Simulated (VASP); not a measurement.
CdCl2, 3 atoms in the cell. It takes space group R-3m (No. 166, trigonal). The conventional cell has a = 3.853 Å, b = 3.853 Å, c = 17.458 Å, α = 90.00°, β = 90.00°, γ = 120.00°. Cd (site symmetry -3m) is surrounded by 6 Cl at 2.66 Å. Cl (site symmetry 3m) has 3 Cd at 2.66 Å as nearest neighbours. 

| Item | Value |
| --- | --- |
| Program | VASP 6.6.1 |
| Task | single point |
| Functional | r2SCAN |
| Potentials or basis | VASP PAW PBE potentials, release 64 (Cd, Cl) |
| Cutoff | 520 eV |
| k mesh | 6 × 6 × 6 |
| Occupations | gaussian, width 0.1 eV |
| Spin | no spin polarisation |
| Dipole correction | no |
| Further INCAR settings | ALGO = Normal; EDIFF = 1e-06; NBANDS = 20 |

Potentials or basis: VASP PAW PBE potentials, release 64 (Cd, Cl).

Run with:

```bash
$ cat potpaw_PBE.64/Cd/POTCAR potpaw_PBE.64/Cl/POTCAR > POTCAR
$ cp INCAR.step1 INCAR
$ mpirun -np 1 vasp_std > vasp.out
$ cp INCAR.step2 INCAR
$ mpirun -np 1 vasp_std > vasp.out
```

Hardware: 1 thread of Intel(R) Xeon(R) Platinum 8375C CPU @ 2.90GHz (Ice Lake) (shared host).

Task: Estimate the wall time of this run.

Result: Run time: 4 min on 1 thread of Intel(R) Xeon(R) Platinum 8375C CPU @ 2.90GHz (Ice Lake), on a shared host, peak memory 0.36 GiB. Counts: scf iterations 9, k points 32.
